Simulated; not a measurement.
# YIn$_{3}$: stiffness from a series of strains

```xyz
4
Lattice="4.6000 0.0000 0.0000 0.0000 4.6000 0.0000 0.0000 0.0000 4.6000" Properties=species:S:1:pos:R:3 pbc="T T T"
Y     0.0000    0.0000    0.0000
In    0.0000    2.3000    2.3000
In    2.3000    0.0000    2.3000
In    2.3000    2.3000    0.0000
```

Atoms are numbered in the order listed.

The cell is COD entry 1539399, as deposited and not checked against the literature; nothing was relaxed.

Spin–orbit coupling is left out, though it moves levels of the heavy atoms by tenths of an eV or more.

Level of theory: DFT, PBEsol, all-electron LAPW, scalar-relativistic.

Settings: a Γ-centred 8×8×8 k mesh, Fermi–Dirac smearing of 0.08 eV, basis error target 1 meV/atom, no spin polarisation.

The strain is applied along the Cartesian axes of the cell as listed (the other components stay zero). Fractional coordinates are held (clamped ions).

σ is the change of stress from the unstrained cell, whose pressure is -1.28 GPa (positive in compression); in σ tension is positive, so slopes are stress–strain coefficients at that pressure. In a metal the k mesh adds noise.

Only quantities that a quadratic follows smoothly over the whole series are listed; rougher ones are left out.

```tsv
εxx = εyy	σzz (GPa)	σxx (GPa)
-0.0200	-1.68	-3.00
-0.0100	-0.80	-1.42
0.0000	0.00	0.00
0.0200	1.36	2.40
```

Q: Fit the series and read off the stiffness at zero strain.

A: Least-squares fits y = p0 + p1 x + p2 x² to the rows give σzz (GPa): p1 = 76, p2 = -400; σxx (GPa): p1 = 135, p2 = -750. So 2 C12 = 76 GPa and C11 + C12 = 135 GPa.

Q: One run, at εxx = εyy = 0.0100, is withheld. Predict its row.

A: The fits give 0.72, 1.28; the run gave 0.72, 1.27.

Run times: 5 timed runs behind this (inputs of 4 atoms) took 65 to 85 s of wall time each (median 78 s), on one thread of Arm Neoverse V2. Launch command: `dft run input.yaml --threads 1 --pin off --max-ram 4096MiB --backend cpu --events-out ev --progress --plain --runs-dir out`. The hosts were shared with other jobs. The program was a development build.
